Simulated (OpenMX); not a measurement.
# Au (Fm-3m) in OpenMX: single point with PBE+D3(BJ)

Aim: the single point of Au with PBE+D3(BJ).

Everything below comes from runs of OpenMX 3.8.5. Logs are shortened: lines on timing, memory, paths and dates and some standing lists are left out, and cuts for length are marked.

## (1) Starting point

Symmetry: Fm-3m, No. 225, cubic system. The conventional cell has a = 4.070 Å, b = 4.070 Å, c = 4.070 Å, α = 90.00°, β = 90.00°, γ = 90.00°. Au (site symmetry m-3m) has 12 Au at 2.88 Å as nearest neighbours.

## (2) Single point, PBE+D3(BJ)

Input file run.py:

```python
from ase.io import read
from ase.calculators.openmx import OpenMX
from ase.calculators.mixing import SumCalculator
from dftd3.ase import DFTD3

atoms = read('Au.cif')

def calculator():
    omx = OpenMX(
        label='Au',
        command='openmx',
        nohup=True,
        xc='GGA-PBE',
        kpts=(7, 7, 7),
        system_currentdirectory='./',
        data_path='./DFT_DATA13',
        level_of_fileout=0,
        definition_of_atomic_species=[['Au', 'Au7.0-s3p2d2f1', 'Au_PBE13']],
        atoms_speciesandcoordinates_unit='Ang',
        atoms_speciesandcoordinates=[['1', 'Au', '0', '0', '0', 8.5, 8.5], ['2', 'Au', '0', '0', '0', 8.5, 8.5], ['3', 'Au', '0', '0', '0', 8.5, 8.5], ['4', 'Au', '0', '0', '0', 8.5, 8.5]],
        scf_spinpolarization='off',
        scf_electronictemperature=580.226,
        scf_energycutoff=400.0,
        scf_maxiter=100,
        scf_eigenvaluesolver='band',
        scf_mixing_type='rmm-diisk',
        scf_init_mixing_weight=0.05,
        scf_min_mixing_weight=0.001,
        scf_max_mixing_weight=0.3,
        scf_mixing_history=25,
        scf_mixing_startpulay=8,
        scf_criterion=1e-08,
    )
    return SumCalculator([omx, DFTD3(method='pbe', damping='d3bj')])

atoms.calc = calculator()
print('stress_eV_A3', atoms.get_stress().round(8).tolist())
print('forces_eV_A', atoms.get_forces().round(6).tolist())
print('energy_eV', round(atoms.get_potential_energy(), 6))
print('dispersion_eV', round(atoms.calc.mixer.calcs[1].get_potential_energy(atoms), 6))
```

Input file Au.cif:

```cif
data_Au
_cell_length_a 4.07000000
_cell_length_b 4.07000000
_cell_length_c 4.07000000
_cell_angle_alpha 90.00000000
_cell_angle_beta 90.00000000
_cell_angle_gamma 90.00000000
_space_group_name_H-M_alt 'Fm-3m'
_space_group_name_Hall '-F 4 2 3'
_space_group_IT_number 225
loop_
_space_group_symop_operation_xyz
'x,y,z'
'-x,-y,-z'
'-y,x,z'
'y,-x,-z'
'-x,-y,z'
'x,y,-z'
'y,-x,z'
'-y,x,-z'
'x,-y,-z'
'-x,y,z'
'-y,-x,-z'
'y,x,z'
'-x,y,-z'
'x,-y,z'
'y,x,-z'
'-y,-x,z'
'z,x,y'
'-z,-x,-y'
'z,-y,x'
'-z,y,-x'
'z,-x,-y'
'-z,x,y'
'z,y,-x'
'-z,-y,x'
'-z,x,-y'
'z,-x,y'
'-z,-y,-x'
'z,y,x'
'-z,-x,y'
'z,x,-y'
'-z,y,x'
'z,-y,-x'
'y,z,x'
'-y,-z,-x'
'x,z,-y'
'-x,-z,y'
'-y,z,-x'
'y,-z,x'
'-x,z,y'
'x,-z,-y'
'-y,-z,x'
'y,z,-x'
'-x,-z,-y'
'x,z,y'
'y,-z,-x'
'-y,z,x'
'x,-z,y'
'-x,z,-y'
'x,y+1/2,z+1/2'
'-x,-y+1/2,-z+1/2'
'-y,x+1/2,z+1/2'
[... 62 lines left out ...]
'-z+1/2,-x,-y+1/2'
'z+1/2,-y,x+1/2'
'-z+1/2,y,-x+1/2'
'z+1/2,-x,-y+1/2'
'-z+1/2,x,y+1/2'
'z+1/2,y,-x+1/2'
'-z+1/2,-y,x+1/2'
'-z+1/2,x,-y+1/2'
'z+1/2,-x,y+1/2'
'-z+1/2,-y,-x+1/2'
'z+1/2,y,x+1/2'
'-z+1/2,-x,y+1/2'
'z+1/2,x,-y+1/2'
'-z+1/2,y,x+1/2'
'z+1/2,-y,-x+1/2'
'y+1/2,z,x+1/2'
'-y+1/2,-z,-x+1/2'
'x+1/2,z,-y+1/2'
'-x+1/2,-z,y+1/2'
'-y+1/2,z,-x+1/2'
'y+1/2,-z,x+1/2'
'-x+1/2,z,y+1/2'
'x+1/2,-z,-y+1/2'
'-y+1/2,-z,x+1/2'
'y+1/2,z,-x+1/2'
'-x+1/2,-z,-y+1/2'
'x+1/2,z,y+1/2'
'y+1/2,-z,-x+1/2'
'-y+1/2,z,x+1/2'
'x+1/2,-z,y+1/2'
'-x+1/2,z,-y+1/2'
'x+1/2,y+1/2,z'
'-x+1/2,-y+1/2,-z'
'-y+1/2,x+1/2,z'
'y+1/2,-x+1/2,-z'
'-x+1/2,-y+1/2,z'
'x+1/2,y+1/2,-z'
'y+1/2,-x+1/2,z'
'-y+1/2,x+1/2,-z'
'x+1/2,-y+1/2,-z'
'-x+1/2,y+1/2,z'
'-y+1/2,-x+1/2,-z'
'y+1/2,x+1/2,z'
'-x+1/2,y+1/2,-z'
'x+1/2,-y+1/2,z'
'y+1/2,x+1/2,-z'
'-y+1/2,-x+1/2,z'
'z+1/2,x+1/2,y'
'-z+1/2,-x+1/2,-y'
'z+1/2,-y+1/2,x'
'-z+1/2,y+1/2,-x'
'z+1/2,-x+1/2,-y'
'-z+1/2,x+1/2,y'
'z+1/2,y+1/2,-x'
'-z+1/2,-y+1/2,x'
'-z+1/2,x+1/2,-y'
'z+1/2,-x+1/2,y'
'-z+1/2,-y+1/2,-x'
'z+1/2,y+1/2,x'
'-z+1/2,-x+1/2,y'
'z+1/2,x+1/2,-y'
'-z+1/2,y+1/2,x'
'z+1/2,-y+1/2,-x'
'y+1/2,z+1/2,x'
'-y+1/2,-z+1/2,-x'
'x+1/2,z+1/2,-y'
'-x+1/2,-z+1/2,y'
'-y+1/2,z+1/2,-x'
'y+1/2,-z+1/2,x'
'-x+1/2,z+1/2,y'
'x+1/2,-z+1/2,-y'
'-y+1/2,-z+1/2,x'
'y+1/2,z+1/2,-x'
'-x+1/2,-z+1/2,-y'
'x+1/2,z+1/2,y'
'y+1/2,-z+1/2,-x'
'-y+1/2,z+1/2,x'
'x+1/2,-z+1/2,y'
'-x+1/2,z+1/2,-y'
loop_
_atom_site_label
_atom_site_type_symbol
_atom_site_symmetry_multiplicity
_atom_site_Wyckoff_symbol
_atom_site_fract_x
_atom_site_fract_y
_atom_site_fract_z
_atom_site_occupancy
Au1 Au 4 a 0.0000000000 0.0000000000 0.0000000000 1
```

Potentials or basis: OpenMX 2013 PBE set, Au7.0-s3p2d2f1, grid cutoff 400 Ry.

Command:

```console
python run.py > run.log
```

Standard output:

```text
Required cutoff energy (Ryd) for 3D-grids = 400.0000
      Used cutoff energy (Ryd) for 3D-grids = 400.5949, 400.5949, 400.5949
  Num. of grids of a-, b-, and c-axes = 49, 49, 49

  Num.Grid1.    49
  Num.Grid2.    49
  Num.Grid3.    49

  Cell_Volume =    454.966830040149 (Bohr^3)
  GridVol     =      0.003867154247 (Bohr^3)
  Cell vectors (bohr) of the grid cell (gtv)
    gtv_a =  0.156962954562,  0.000000000000,  0.000000000000
    gtv_b =  0.000000000000,  0.156962954562,  0.000000000000
    gtv_c =  0.000000000000,  0.000000000000,  0.156962954562
    |gtv_a| =  0.156962954562
    |gtv_b| =  0.156962954562
    |gtv_c| =  0.156962954562

***********************************************************

***********************************************************
                  SCF history at MD= 1
***********************************************************

   SCF=   1  NormRD=  1.000000000000  Uele= -64.727680912310
   SCF=   2  NormRD=  1.451724116510  Uele= -64.936014611119
   SCF=   3  NormRD=  1.416460541816  Uele= -64.993244450357
   SCF=   4  NormRD=  0.812481376077  Uele= -66.030044550697
   SCF=   5  NormRD=  0.525563669630  Uele= -66.497444289158
   SCF=   6  NormRD=  0.360774440279  Uele= -66.713662305297
   SCF=   7  NormRD=  0.252679543946  Uele= -66.817457620078
   SCF=   8  NormRD=  0.177757754751  Uele= -66.869761736953
   SCF=   9  NormRD=  0.002427834950  Uele= -66.940460836915
   SCF=  10  NormRD=  0.000578653278  Uele= -66.941396524246
   SCF=  11  NormRD=  0.000006132074  Uele= -66.941158740395
   SCF=  12  NormRD=  0.000000782499  Uele= -66.941165681595
   SCF=  13  NormRD=  0.000000306295  Uele= -66.941164938619
   SCF=  14  NormRD=  0.000000111679  Uele= -66.941164693526
   SCF=  15  NormRD=  0.000000022381  Uele= -66.941164556754
   SCF=  16  NormRD=  0.000000000653  Uele= -66.941164522037
   SCF=  17  NormRD=  0.000000001021  Uele= -66.941164522223

***********************************************************
        Total energy (Hartree) at MD = 1
***********************************************************

  Uele.        -66.941164522223

  Ukin.        157.968133474062
  UH0.       -5679.740714538438
  UH1.           0.032197451339
  Una.        -117.049339274880
  Unl.         -45.318241302670
  Uxc0.        -31.290202507659
  Uxc1.        -31.290202507659
  Ucore.      5324.408457806597
  Uhub.          0.000000000000
  Ucs.           0.000000000000
  Uzs.           0.000000000000
  Uzo.           0.000000000000
  Uef.           0.000000000000
  UvdW           0.000000000000
  Utot.       -422.279911399308

  Note:
[... 19 lines left out ...]
  (see also PRB 72, 045121(2005) for the energy contributions)

  Chemical potential (Hartree)      -0.147516460083

***********************************************************
           Eigenvalues (Hartree) of SCF KS-eq.
***********************************************************

   Chemical Potential (Hatree) =  -0.14751646008334
   Number of States            =  68.00000000000000
   Eigenvalues
              Up-spin           Down-spin

   kloop=0
   k1=  -0.42857 k2=  -0.42857 k3=  -0.42857

    1   -2.24200170910698  -2.24200170910698
    2   -2.24200146872887  -2.24200146872887
    3   -2.24200146473169  -2.24200146473169
    4   -2.24176318582894  -2.24176318582894
    5   -2.23513276572229  -2.23513276572229
    6   -2.23513227994799  -2.23513227994799
[... 81 lines left out ...]
   41    0.37627730919258   0.37627730919258
   42    0.40776151426673   0.40776151426673
   [... 62 higher levels ...]

   [... 169 further k-points ...]

   kloop=171
   k1=   0.00000 k2=  -0.00000 k3=   0.00000

    1   -2.24171044319137  -2.24171044319137
    2   -2.24171013672926  -2.24171013672926
    3   -2.24171012500307  -2.24171012500307
    4   -2.23689984450001  -2.23689984450001
    5   -2.23689984102444  -2.23689984102444
    6   -2.23689983408575  -2.23689983408575
[... 34 lines left out ...]
   41    0.23159756367924   0.23159756367924
   42    0.23159756840135   0.23159756840135
   [... 62 higher levels ...]

***********************************************************
                   Mulliken populations
***********************************************************

  Total spin moment (muB)   0.000000000

                    Up spin      Down spin     Sum           Diff
      1   Au      8.500000000  8.500000000  17.000000000   0.000000000
      2   Au      8.500000000  8.500000000  17.000000000   0.000000000
      3   Au      8.500000000  8.500000000  17.000000000   0.000000000
      4   Au      8.500000000  8.500000000  17.000000000   0.000000000

 Sum of MulP: up   =    34.00000 down          =    34.00000
              total=    68.00000 ideal(neutral)=    68.00000

  Decomposed Mulliken populations

    1   Au          Up spin      Down spin     Sum           Diff
            multiple
  s           0    0.367667140  0.367667140   0.735334280   0.000000000
   sum over m      0.367667140  0.367667140   0.735334280   0.000000000
  s           1   -0.002424003 -0.002424003  -0.004848005   0.000000000
   sum over m     -0.002424003 -0.002424003  -0.004848005   0.000000000
  s           2    0.003283589  0.003283589   0.006567179   0.000000000
   sum over m      0.003283589  0.003283589   0.006567179   0.000000000
   sum over m+mul  0.368526727  0.368526727   0.737053454   0.000000000
  px          0    0.989117510  0.989117510   1.978235020   0.000000000
  py          0    0.989117506  0.989117506   1.978235013   0.000000000
  pz          0    0.989117512  0.989117512   1.978235023   0.000000000
   sum over m      2.967352528  2.967352528   5.934705056   0.000000000
  px          1    0.120489848  0.120489848   0.240979696   0.000000000
  py          1    0.120490132  0.120490132   0.240980264   0.000000000
  pz          1    0.120490099  0.120490099   0.240980198   0.000000000
   sum over m      0.361470079  0.361470079   0.722940158   0.000000000
   sum over m+mul  3.328822607  3.328822607   6.657645214   0.000000000
  d3z^2-r^2   0    0.959088972  0.959088972   1.918177945   0.000000000
  dx^2-y^2    0    0.959088929  0.959088929   1.918177857   0.000000000
  dxy         0    0.937345074  0.937345074   1.874690149   0.000000000
  dxz         0    0.937345091  0.937345091   1.874690182   0.000000000
  dyz         0    0.937344881  0.937344881   1.874689762   0.000000000
   sum over m      4.730212947  4.730212947   9.460425894   0.000000000
  d3z^2-r^2   1    0.003906498  0.003906498   0.007812995   0.000000000
  dx^2-y^2    1    0.003906521  0.003906521   0.007813041   0.000000000
  dxy         1    0.001308383  0.001308383   0.002616766   0.000000000
  dxz         1    0.001308378  0.001308378   0.002616756   0.000000000
  dyz         1    0.001308369  0.001308369   0.002616738   0.000000000
[... 112 lines left out ...]
  d3z^2-r^2   0    0.959088972  0.959088972   1.918177945   0.000000000
  dx^2-y^2    0    0.959088929  0.959088929   1.918177857   0.000000000
  dxy         0    0.937345074  0.937345074   1.874690149   0.000000000
  dxz         0    0.937345091  0.937345091   1.874690182   0.000000000
  dyz         0    0.937344881  0.937344881   1.874689762   0.000000000
   sum over m      4.730212947  4.730212947   9.460425894   0.000000000
  d3z^2-r^2   1    0.003906498  0.003906498   0.007812995   0.000000000
  dx^2-y^2    1    0.003906521  0.003906521   0.007813041   0.000000000
  dxy         1    0.001308383  0.001308383   0.002616766   0.000000000
  dxz         1    0.001308378  0.001308378   0.002616756   0.000000000
  dyz         1    0.001308369  0.001308369   0.002616738   0.000000000
   sum over m      0.011738148  0.011738148   0.023476297   0.000000000
   sum over m+mul  4.741951095  4.741951095   9.483902190   0.000000000
  f5z^2-3r^2  0    0.009638067  0.009638067   0.019276135   0.000000000
  f5xz^2-xr^2 0    0.007421468  0.007421468   0.014842937   0.000000000
  f5yz^2-yr^2 0    0.007421471  0.007421471   0.014842942   0.000000000
  fzx^2-zy^2  0    0.006091536  0.006091536   0.012183073   0.000000000
  fxyz        0    0.013510809  0.013510809   0.027021618   0.000000000
  fx^3-3*xy^2 0    0.008308097  0.008308097   0.016616193   0.000000000
  f3yx^2-y^3  0    0.008308122  0.008308122   0.016616244   0.000000000
   sum over m      0.060699571  0.060699571   0.121399142   0.000000000
   sum over m+mul  0.060699571  0.060699571   0.121399142   0.000000000

***********************************************************
       xyz-coordinates (Ang) and forces (Hartree/Bohr)
***********************************************************

<coordinates.forces
  4
    1    Au     0.00000   0.00000   0.00000  -0.000019575098 -0.000019576334 -0.000019567550
    2    Au     0.00000   2.03500   2.03500  -0.000019575098  0.000019576334  0.000019567549
    3    Au     2.03500   0.00000   2.03500   0.000019575097 -0.000019576334  0.000019567549
    4    Au     2.03500   2.03500   0.00000   0.000019575099  0.000019576334 -0.000019567549
coordinates.forces>

***********************************************************
       Fractional coordinates of the final structure
***********************************************************

     1     Au     0.00000000000000   0.00000000000000   0.00000000000000
     2     Au     0.00000000000000   0.50000000000000   0.50000000000000
     3     Au     0.50000000000000   0.00000000000000   0.50000000000000
     4     Au     0.50000000000000   0.50000000000000   0.00000000000000
```

Wall time 5 min (1 thread of Arm Neoverse V2, shared host); peak memory 1.3 GiB.

What came out:

| Quantity | Value |
| --- | --- |
| Free energy | -11493.5244 eV |
| Pressure | 5.9 GPa |
| Band gap on the k mesh | none (metal or under the smearing width) |
| Dispersion energy per atom | -0.673 eV |

Levels at points of the mesh, in eV from the Fermi level:
```tsv
k point	band 32	band 33	band 34	band 35	band 36	band 37
(0.00, 0.00, 0.00)	-1.52	-1.52	1.05	1.05	1.05	6.16
```

Caveat: the basis of atomic orbitals isn't converged, which shifts pressures, moduli and gaps; pairwise dispersion overbinds metals, which lowers pressure and volume. Spin-orbit coupling is left out, which matters for the levels of Au.
